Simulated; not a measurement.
## Mg3Fe: the effect of fixed moment

The system is Mg3Fe.

```
Fe Mg
1.0
     2.93339    0.00000    0.00000
     0.00000    4.66957    0.00000
     0.00000    0.00000    5.14882
Fe Mg
1 3
Cartesian
  0.0000 0.0000 0.8177
  0.0000 2.3348 4.4169
  1.4667 2.3348 1.6485
  1.4667 0.0000 3.4146
```

The cell comes from a database or a generator and needn't be the stable form of this composition.

Alike in all runs:

| Item | Value |
| --- | --- |
| Program | unnamed code |
| Task | single point |
| Functional | PBE |
| Potentials or basis | built-in PAW |
| Cutoff | 420 eV (not typed: the program's choice for these potentials) |
| k mesh | 8 × 5 × 5 |
| Occupations | fermi-dirac, width 0.05 eV |

| fixed moment | spin | starting moments | energy over the lowest run (meV/atom) | pressure (GPa) | largest force (eV/Å) |
| --- | --- | --- | --- | --- | --- |
| 0 | collinear spin, program default start | - | 143.0 | -0.2 | 0.06 |
| 0.8 | collinear spin, ferromagnetic start | [0.8, 0.0, 0.0, 0.0] μB | ? | ? | ? |
| 1.5 | collinear spin, ferromagnetic start | [1.5, 0.0, 0.0, 0.0] μB | 22.9 | 1.9 | 0.10 |
| 2.2 | collinear spin, ferromagnetic start | [2.2, 0.0, 0.0, 0.0] μB | 0.0 | 2.8 | 0.14 |
| 3 | collinear spin, ferromagnetic start | [3.0, 0.0, 0.0, 0.0] μB | 29.7 | 4.4 | 0.28 |
| 3.8 | collinear spin, ferromagnetic start | [3.8, 0.0, 0.0, 0.0] μB | 121.9 | 5.9 | 0.43 |
| 4.5 | collinear spin, ferromagnetic start | [4.5, 0.0, 0.0, 0.0] μB | 270.3 | 7.8 | 0.55 |
| 6 | collinear spin, ferromagnetic start | [6.0, 0.0, 0.0, 0.0] μB | 734.8 | 12.6 | 0.70 |

What does the run with fixed moment 0.8 give?

Energy over the lowest run 75.5 meV/atom; pressure 1.0 GPa; largest force 0.05 eV/Å.

Worked out: A parabola through the other rows of the energy over the lowest run, of slope -104 meV/atom per unit of fixed moment there, gives 46.2 meV/atom, against the run's 75.5. A parabola through the other rows of the pressure, of slope 1.16 GPa per unit of fixed moment there, gives 0.7 GPa, against the run's 1.0. A parabola through the other rows of the largest force, of slope 0.0716 eV/Å per unit of fixed moment there, gives 0.08 eV/Å, against the run's 0.05.

Caveats: the total moment is fixed, so each spin has its own Fermi level; the thresholds are loose for stress.

Run times: 8 timed runs behind this (PBE single point; inputs of 4 atoms) needed 7.5 to 23 s of wall time each (median 16 s), on 2 threads of Arm Neoverse V1. Launch command: `dft run input.yaml --threads 2 --pin off --max-ram 5632MiB --backend cpu --events-out ev --progress --plain --runs-dir out`. The hosts were shared, so the times are rough. The program was a development build.
